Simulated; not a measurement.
**CrAgS2 (R3m): equation of state with a fit**

The task is an equation of state with a fit, for CrAgS2 (R3m).

The COD entry's cell or inner coordinates are ideal or old and differ from later refinements, so a difference from it is no clean test against experiment.

Computed with the Python package of the program. Level of theory: DFT PBEsol, plane waves, PAW.

## (1) Starting point

It takes space group R3m (No. 160, trigonal). Conventional cell: a = 3.497 Å, b = 3.497 Å, c = 20.481 Å, α = 90.00°, β = 90.00°, γ = 120.00°. Around Cr (site symmetry 3m) lie 6 S at 2.39 to 2.45 Å. Ag (site symmetry 3m) has 4 S at 2.36 to 2.71 Å as nearest neighbours. S (site symmetry 3m) has 1 Ag at 2.36 Å and 3 Cr at 2.39 Å as nearest neighbours. S (site symmetry 3m) is surrounded by 3 Cr at 2.45 Å and 3 Ag at 2.71 Å.

The script holds or builds the structure itself.

## (2) The script

eos.py

```python
'''Bulk modulus of CrAgS2 from an E(V) curve.'''

import warnings

import dft
import numpy as np
from scipy.optimize import curve_fit

XC = 'pbesol'
ECUT = 550
SMEARING = 'fermi_dirac'
WIDTH_EV = 0.05
KGRID = (9, 9, 9)

VECTORS = np.array([
    [1.7487, 1.00961, 6.827],
    [-1.7487, 1.00961, 6.827],
    [0.0, -2.01922, 6.827],
])
SITES = [
    ('Cr', (0.0, 0.0, 0.0), 2.1),
    ('Ag', (0.156, 0.156, 0.156), 0.0),
    ('S', (0.2713, 0.2713, 0.2713), 0.0),
    ('S', (0.7341, 0.7341, 0.7341), 0.0),
]


def crystal_on(cell):
    crystal = dft.Crystal(lattice=dft.Lattice.of(cell))
    for symbol, position, moment in SITES:
        crystal = crystal.atom(symbol, position, moment=moment or None)
    return crystal

def vinet(v, e0, v0, b0, b1):
    eta = (v / v0) ** (1 / 3)
    return e0 + 2 * b0 * v0 / (b1 - 1) ** 2 * (2 - (5 + 3 * b1 * (eta - 1) - 3 * eta) * np.exp(-1.5 * (b1 - 1) * (eta - 1)))


def main() -> None:
    warnings.simplefilter('ignore', dft.DeckWarning)

    # scale the volume, keep shape and fractions
    volumes, energies, pressures = [], [], []
    for scale in np.linspace(0.9, 1.1, 9):
        cell = VECTORS * scale ** (1 / 3)
        base = crystal_on(cell).calculation()
        base = base.functional(XC)
        base = base.spin(dft.SpinTreatment.COLLINEAR)
        base = base.basis(ECUT).occupations(SMEARING, width=WIDTH_EV)
        base = base.kpoints(*KGRID)
        base = base.stress()
        r = base.run().report
        volumes.append(abs(np.linalg.det(cell)) / len(SITES))
        energies.append(r['free_energy_ev'] / len(SITES))
        pressures.append(np.trace(r['stress_gpa']) / 3)
        print(f'V = {volumes[-1]:8.4f} A^3/atom  F = {energies[-1]:.5f} eV/atom  P = {pressures[-1]:8.3f} GPa')

    guess = (min(energies), volumes[int(np.argmin(energies))], 0.5, 4.5)
    (e0, v0, b0, b1), _ = curve_fit(vinet, np.array(volumes), np.array(energies), p0=guess, maxfev=20000)
    print(f'Vinet fit: V0 = {v0:.4f} A^3/atom, B0 = {160.21766 * b0:.1f} GPa, B1 = {b1:.2f}')
    print('largest residual', round(1000 * float(np.abs(vinet(np.array(volumes), e0, v0, b0, b1) - energies).max()), 3), 'meV/atom')


if __name__ == '__main__':
    main()
```

## (3) The input behind the calls

The engine receives this input (first run):

```yaml
crystal:
  lattice:
    - [1.6883512868598647, 0.9747677375916898, 6.591396028702634]
    - [-1.6883512868598647, 0.9747677375916898, 6.591396028702634]
    - [0.0, -1.9495354751833796, 6.591396028702634]
  atoms:
    - { symbol: Cr, position: [0.0, 0.0, 0.0], spin: 2.1 }
    - { symbol: Ag, position: [0.156, 0.156, 0.156] }
    - { symbol: S, position: [0.2713, 0.2713, 0.2713] }
    - { symbol: S, position: [0.7341, 0.7341, 0.7341] }
basis:
  ecutwfc: 550.0
kpoints:
  mp_grid:
    grid: [9, 9, 9]
hamiltonian:
  xc: pbesol
magnetization:
  spin_polarized: true
scf:
  occupations:
    method: fermi_dirac
    width: 0.05
output:
  stress: true
```

## (4) Launch

Launch:

```sh
$ python eos.py
```

Output:

```text
V =  16.2717 A^3/atom  F = -3160.74980 eV/atom  P =    7.423 GPa
V =  16.7237 A^3/atom  F = -3160.76582 eV/atom  P =    4.012 GPa
V =  17.1757 A^3/atom  F = -3160.77285 eV/atom  P =    1.041 GPa
V =  17.6277 A^3/atom  F = -3160.77207 eV/atom  P =   -1.532 GPa
V =  18.0797 A^3/atom  F = -3160.76454 eV/atom  P =   -3.756 GPa
V =  18.5316 A^3/atom  F = -3160.75117 eV/atom  P =   -5.675 GPa
V =  18.9836 A^3/atom  F = -3160.73276 eV/atom  P =   -7.330 GPa
V =  19.4356 A^3/atom  F = -3160.71003 eV/atom  P =   -8.753 GPa
V =  19.8876 A^3/atom  F = -3160.68356 eV/atom  P =   -9.975 GPa
Vinet fit: V0 = 17.3506 A^3/atom, B0 = 100.2 GPa, B1 = 4.55
largest residual 0.006 meV/atom
```

Run time: 4.3 min. Hardware: 1 thread of Intel Xeon 6975P-C (Granite Rapids), shared host; peak memory 0.84 GiB.

## (5) What changed from run to run

The engine's inputs for some of the other runs:

Run 2, against run 1:

```diff
@@ -3,3 +3,3 @@
-    - [1.6883512868598647, 0.9747677375916898, 6.591396028702634]
-    - [-1.6883512868598647, 0.9747677375916898, 6.591396028702634]
-    - [0.0, -1.9495354751833796, 6.591396028702634]
+    - [1.703841613473582, 0.983711060432929, 6.6518709299388945]
+    - [-1.703841613473582, 0.983711060432929, 6.6518709299388945]
+    - [0.0, -1.967422120865858, 6.6518709299388945]
```

Run 3, against run 1:

```diff
@@ -3,3 +3,3 @@
-    - [1.6883512868598647, 0.9747677375916898, 6.591396028702634]
-    - [-1.6883512868598647, 0.9747677375916898, 6.591396028702634]
-    - [0.0, -1.9495354751833796, 6.591396028702634]
+    - [1.7190552900159883, 0.9924946596632023, 6.71126577739987]
+    - [-1.7190552900159883, 0.9924946596632023, 6.71126577739987]
+    - [0.0, -1.9849893193264045, 6.71126577739987]
```

Run 9, against run 1:

```diff
@@ -3,3 +3,3 @@
-    - [1.6883512868598647, 0.9747677375916898, 6.591396028702634]
-    - [-1.6883512868598647, 0.9747677375916898, 6.591396028702634]
-    - [0.0, -1.9495354751833796, 6.591396028702634]
+    - [1.8051482378985493, 1.0422003273659028, 7.047376348220619]
+    - [-1.8051482378985493, 1.0422003273659028, 7.047376348220619]
+    - [0.0, -2.0844006547318057, 7.047376348220619]
```

## (6) What each run gave

The 9 runs, in the order started:

| run | volume (Å³/atom) | energy from run 3 (meV/atom) | pressure (GPa) | moment (μB/cell) | SCF cycles | CPU time (s) |
| --- | --- | --- | --- | --- | --- | --- |
| 1 | 16.272 | 23.05 | 7.42 | 2.99 | 13 | 26 |
| 2 | 16.724 | 7.03 | 4.01 | 3.00 | 13 | 27 |
| 3 | 17.176 | 0.00 | 1.04 | 3.00 | 13 | 28 |
| 4 | 17.628 | 0.78 | -1.53 | 3.00 | 13 | 28 |
| 5 | 18.080 | 8.32 | -3.76 | 3.00 | 13 | 29 |
| 6 | 18.532 | 21.69 | -5.68 | 3.00 | 13 | 29 |
| 7 | 18.984 | 40.09 | -7.33 | 3.00 | 13 | 30 |
| 8 | 19.436 | 62.83 | -8.75 | 3.00 | 13 | 30 |
| 9 | 19.888 | 89.29 | -9.98 | 3.00 | 13 | 31 |

Energies are free energies F = E - TS of the smeared occupations. 

## (7) Summary of results

| quantity | value |
| --- | --- |
| runs compared | 9 |
| range of energy | 89.29 meV/atom |
| lowest point, volume (Å³/atom) | 17.176 |
| equilibrium volume (fit) | 17.35 Å³/atom |
| bulk modulus (fit) | 100 GPa |

A third-order Birch-Murnaghan fit through the 9 points (the script's own form differs a little) has its minimum at 17.35 Å³ an atom, 4.0 % below the typed cell, with a bulk modulus of 100 GPa and dB/dP = 4.6. From that minimum the energy rises by 23.6 meV an atom on the compressed side and 89.8 meV on the expanded side. Notes:
- Other magnetic orders than the one started from may lie lower.
- Shape and fractional positions are held along the curve, so the bulk modulus is an upper value where they are free to relax.
- With one magnetic atom the cell can hold only ferromagnetic order.
- Of the deposited cell: the entry's cell lengths or inner coordinates differ somewhat from later room-temperature determinations.
- Pressure is positive in compression.
- Without a Hubbard U or exact exchange, semilocal functionals often make such 3d compounds metallic or too weakly gapped.
